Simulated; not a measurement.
# HgI (Moschelite): testing the settings of optics runs, part 2 of 2

Which of these optics inputs for HgI (Moschelite) end well? Each is run as it stands.

Plane waves, PAW; the settings change from run to run, as each input shows; no spin-orbit coupling unless a run is so named. Earlier steps stand in the parts before.

## Step 4: Run 3

Contents of input.yaml:

```yaml
crystal:
  lattice:
    - [-2.4450441846, 2.4450441846, 5.8763562921]
    - [2.4450441846, -2.4450441846, 5.8763562921]
    - [2.4450441846, 2.4450441846, -5.8763562921]
  atoms:
    - { symbol: Hg, position: [0.1111498554, 0.1111498554, 0.0] }
    - { symbol: Hg, position: [0.8888501446, 0.8888501446, 0.0] }
    - { symbol: I, position: [0.346694707, 0.346694707, 0.0] }
    - { symbol: I, position: [0.653305293, 0.653305293, 0.0] }
kpoints:
  mp_grid: { grid: [6, 6, 6] }
hamiltonian:
  xc: lda
scf:
  occupations: { method: fixed }
output:
  optics:
    e_range: [0, 10]
    de: 0.1
    sigma: 0.03
    scissors: 1.0
    scheme: gaussian
    bands: { spectra_wanted_up_to: 10 }
    kdotp_interpolation: "off"
  write_density: true
  write_potential: true
  elf: true
  volumetric_format: npy
```

Run with:

```
$ dft run input.yaml --threads 4 --pin off --max-ram 3686MiB --backend cpu --events-out ev --progress --plain --runs-dir out
```

What it wrote:

```text
Warning: RAYON_NUM_THREADS=4 ignored (pool sized by the plan → 4); use --threads N
Engine: dft, aarch64-unknown-linux-gnu
Pseudopotentials: kind: paw
Pseudopotential: Hg, paw, valence charge 20, recommended cutoff 420 eV (normal), Hg.paw
Pseudopotential: I, paw, valence charge 17, recommended cutoff 420 eV (normal), I.paw
Functional definition: SPW92
  exchange = slater_x
  correlation = pw_c
Crystal: 4 atoms, lattice volume = 140.521 Å³
Basis set: ecut = 420 eV, 2759 PW (Γ)
Bands: 45, of which v1, the nominal top of the filled ones, is band 37 counted from 1 (36 counted from 0)
Symmetry: 16 space group operations
Space group: I4/mmm (ITA 139), of the structure as read, at distance tolerance 5.2e-5 Å
k-points: 30 of 216
Non-local potential: Hg, projectors of the file, l = 0: 3, l = 1: 2, l = 2: 2, l = 3: 1
Non-local potential: I, projectors of the file, l = 0: 2, l = 1: 2, l = 2: 2, l = 3: 2
PAW form: soft (Blöchl's): semilocal exchange-correlation on the pseudo side does not see the compensation charge
PAW frozen core: Hg, regenerated for the run's functional, and the local potential with it (the file was generated under x = pbe(κ = 0.804, μ = 0.2195149727645171), c = pbe(β = 0.06672455060314922))
PAW frozen core: I, regenerated for the run's functional, and the local potential with it (the file was generated under x = pbe(κ = 0.804, μ = 0.2195149727645171), c = pbe(β = 0.06672455060314922))
PAW one-centre angular grid: Hg, 590 points (default); XC on 64 Gauss nodes
PAW one-centre angular grid: I, 590 points (default); XC on 64 Gauss nodes
Initial density: superposition of atomic densities (neutral atoms: chi_scale 0, normalization atom), corrected by the library's trained network
Initial wavefunctions: pseudopotential atomic-orbital guess
Functional: x = slater, c = lda
SCF iter   1: F=—  HF=-41757.373063 eV  |F-HF|=—  |Δ(HF+E_count)|=         —  Δρ=4.20e-3  dr2=1.51e-2  ethr=1.77e-3  ⟨swp⟩=5.2  Hψ=4558  notcnv=0  defer=166
preconditioner: auto → Resta (q_TF=auto, 2.452 Å⁻¹)  ε∞=4.3  [insulator: Δε(μ)=1.331 eV  Ē_g=10.556 eV  n_scr=32 (ndim 8)  ℏωp=19.3 eV  f_vac=0.115  ε∞_Penn≈4.3]
SCF iter   2: F=—  HF=-41757.369799 eV  |F-HF|=—  |Δ(HF+E_count)|=   3.26e-3  Δρ=2.10e-3  dr2=4.14e-3  ethr=2.04e-5  ⟨swp⟩=2.0  Hψ=2223  notcnv=0  defer=178
SCF iter   3: F=—  HF=-41757.368838 eV  |F-HF|=—  |Δ(HF+E_count)|=   9.61e-4  Δρ=4.66e-4  dr2=2.69e-4  ethr=5.60e-6  ⟨swp⟩=2.7  Hψ=1863  notcnv=0  defer=178
SCF iter   4: F=—  HF=-41757.368835 eV  |F-HF|=—  |Δ(HF+E_count)|=   2.64e-6  Δρ=1.19e-4  dr2=2.55e-5  ethr=3.63e-7  ⟨swp⟩=2.4  Hψ=2082  notcnv=0  defer=177
SCF iter   5: F=—  HF=-41757.368849 eV  |F-HF|=—  |Δ(HF+E_count)|=   1.36e-5  Δρ=3.90e-5  dr2=2.90e-6  ethr=3.45e-8  ⟨swp⟩=2.7  Hψ=2059  notcnv=0  defer=165
SCF iter   6: F=—  HF=-41757.368741 eV  |F-HF|=—  |Δ(HF+E_count)|=   1.08e-4  Δρ=9.50e-6  dr2=1.86e-7  ethr=3.92e-9  ⟨swp⟩=2.8  Hψ=2241  notcnv=0  defer=158
SCF iter   7: F=—  HF=-41757.368741 eV  |F-HF|=—  |Δ(HF+E_count)|=   1.19e-7  Δρ=1.98e-6  dr2=6.37e-9  ethr=2.52e-10  ⟨swp⟩=2.0  Hψ=1460  notcnv=0  defer=158
SCF iter   8: F=—  HF=-41757.368741 eV  |F-HF|=—  |Δ(HF+E_count)|=   4.18e-9  Δρ=5.18e-7  dr2=3.68e-10  ethr=8.61e-12  ⟨swp⟩=2.0  Hψ=1852  notcnv=0  defer=158
SCF iter   9: F=—  HF=-41757.368741 eV  |F-HF|=—  |Δ(HF+E_count)|=  8.00e-11  Δρ=1.95e-7  dr2=3.98e-11  ethr=1.00e-12  ⟨swp⟩=2.0  Hψ=2152  notcnv=0  defer=158
SCF iter  10: F=-41757.368741 eV  HF=-41757.368741 eV  |F-HF|=7.28e-12  |Δ(HF+E_count)|=  2.18e-11  Δρ=4.50e-8  dr2=4.18e-12  ethr=1.00e-12  ⟨swp⟩=13.0  Hψ=6259  notcnv=0
SCF 1 converged in 10 iterations: F = -41757.368741 eV  dr2 = 4.18e-12
NSCF: frozen V_eff on 30 k-points
NSCF: frozen V_eff on 1 k-points
NSCF: frozen V_eff on 1 k-points
NSCF: frozen V_eff on 1 k-points
SCF converged after 10 iterations
Free energy (F): -41757.368741 eV
Harris-Foulkes:  -41757.368741 eV  (|F-HF|=7.28e-12)
Internal energy: -41757.368741 eV  (E = F + TS)
E sigma→0 (E₀):  -41757.368741 eV
Fermi energy:    6.806720 eV
--- Per-component energies (eV) ---
  E_band       = -1762.140899
  E_kinetic    = 1586.454699
  E_local      = -10458.249754  (includes V_loc(G=0)·N_el)
  E_nonlocal   = -10.503712
  E_hartree    = 4816.617609
  E_xc         = -690.775554
  E_vxc        = -778.997127  (∫ρ·V_xc dr)
  E_paw        = -28629.860541  (= ΣΔE_a)
  E_vpaw       = -1734.082160  (= ΣTr[D̂ρ^β])
  E_aug_tail   = 0.001822  (compensation charges beyond the density's cutoff)
  E_ewald      = -8373.767927
  E_core_change = 2.714616  (= ΣΔE_core)
  E_smearing   = -0.000000  (= −TS)
  E_closure    = 0.000000  (closes the sum)
  Σ components = -41757.368741   (vs F -41757.368741, Δ=0.00e0)
--- Band table (eV; the first three rows and the last of 30) ---
  k-point 0: bands = ["-107.0555", "-107.0495", "-55.5087", "-55.3806", "-55.3091", "-55.3091", "-55.2979", "-55.2979", "-37.2218", "-37.2189", "-37.1774", "-37.1774", "-37.1772", "-37.1772", "-37.0603", "-37.0597", "-37.0596", "-37.0594", "-5.4468", "-4.6037", "-0.2867", "0.7292", "0.7292", "1.3025", "1.3072", "1.4679", "1.5111", "1.5743", "1.5743", "1.9431", "3.6419", "3.8637", "3.9387", "5.3489", "5.3489", "5.9095", "5.9095", "9.7604", "11.7461", "11.7461", "12.5766", "13.2869", "13.5285", "15.3079", "15.3079"]
  k-point 1: bands = ["-107.0555", "-107.0495", "-55.5087", "-55.3806", "-55.3091", "-55.3091", "-55.2979", "-55.2979", "-37.2219", "-37.2189", "-37.1775", "-37.1774", "-37.1772", "-37.1770", "-37.0602", "-37.0598", "-37.0595", "-37.0594", "-5.3507", "-4.6398", "-0.2798", "0.6918", "0.7249", "1.2592", "1.3261", "1.4414", "1.4651", "1.5745", "1.6458", "1.8826", "3.1252", "3.6757", "4.0849", "5.1364", "5.7628", "6.2129", "6.4966", "9.8009", "10.4583", "11.3177", "13.0888", "13.2490", "13.2615", "14.8365", "15.6381"]
  k-point 2: bands = ["-107.0555", "-107.0495", "-55.5087", "-55.3806", "-55.3092", "-55.3091", "-55.2979", "-55.2979", "-37.2219", "-37.2188", "-37.1778", "-37.1773", "-37.1772", "-37.1768", "-37.0601", "-37.0599", "-37.0595", "-37.0594", "-5.1638", "-4.7289", "-0.2744", "0.6291", "0.7172", "1.2862", "1.3725", "1.4452", "1.4706", "1.5704", "1.7178", "1.8191", "2.8595", "3.8188", "4.4819", "4.7473", "5.4051", "5.4342", "6.6089", "9.7347", "11.1898", "11.6262", "12.3946", "12.5476", "13.8772", "14.2368", "16.3882"]
  k-point 29: bands = ["-107.0555", "-107.0495", "-55.5087", "-55.3806", "-55.3091", "-55.3091", "-55.2979", "-55.2979", "-37.2221", "-37.2187", "-37.1779", "-37.1779", "-37.1767", "-37.1767", "-37.0603", "-37.0597", "-37.0596", "-37.0594", "-5.1500", "-4.9233", "-0.3051", "0.6559", "0.6559", "1.2741", "1.3333", "1.4790", "1.4892", "1.5018", "1.7384", "1.7384", "2.6871", "4.6145", "4.8089", "4.8089", "6.0003", "6.3467", "6.3467", "8.9880", "11.0986", "12.0692", "13.2580", "13.2580", "14.0936", "14.0936", "14.6670"]
```

It took 20 s on 4 threads of Arm Neoverse V2, shared host; peak memory 0.79 GiB.

The dielectric function from optics.tsv (yy equals xx), one row in 5 (narrow peaks fall between the rows):

```
E (eV)  ε₂ xx  ε₂ zz  ε₁ xx   ε₁ zz
  2.50   0.00   0.00   7.62   24.24
  3.00   2.53  19.46   6.87   25.96
  3.50   5.20  84.08   5.29   58.38
  4.00   5.21  26.23  10.97  -19.71
  4.50   2.04   5.24   7.36  -11.04
  5.00   7.71   3.37   3.26  -11.56
  5.50   4.43   3.65  -0.39   -1.57
  6.00   4.32   2.49   1.73   -0.33
  6.50   1.95   3.11   0.42   -2.75
  7.00   1.89   4.36   0.08  -10.74
  7.50   2.34   6.07   0.62    0.82
  8.00   1.94   2.36   1.97   -1.91
  8.50   2.03   4.39   0.30    2.12
  9.00   2.94   2.95   1.38   -0.47
  9.50   3.81   6.03  -1.81   -3.43
 10.00   2.91   2.02   0.47   -0.14
```

Tallest peaks of ε₂ (mean of the periodic axes): 31.9 at 3.30 eV, 31.5 at 3.50 eV, 33.0 at 3.70 eV.

## Step 5: How the runs ended

This closing draws on all 2 parts.

```tsv
run	settings	ended	result	time
1	LDA, 4×4×4, gaussian width 0.25 eV, scissors 0.3 eV	converged	ε∞ 6.60 (xx, yy), 14.31 (zz); tallest peak of ε₂: 18.4 at 2.90 eV	9.2 s
2	PBE, 4×4×4, gaussian width 0.03 eV, scissors 2.5 eV	converged	ε∞ 4.22 (xx, yy), 8.32 (zz); tallest peak of ε₂: 19.6 at 4.80 eV (complete to 9.9 eV) (peaks narrower than the grid or mesh resolves)	20 s
3	LDA, 6×6×6, gaussian width 0.03 eV, scissors 1 eV	converged	ε∞ 6.05 (xx, yy), 12.45 (zz); tallest peak of ε₂: 33.0 at 3.70 eV (peaks narrower than the grid or mesh resolves)	20 s
```

In words: 3 converged. Among the runs without a faulty setting ε∞ spans 5.59 (PBE, scissors 2.5 eV) to 9.17 (LDA, scissors 0.3 eV); the bands summed and other settings may differ too, as the inputs show. These numbers test the settings; they aren't properties of the solid.
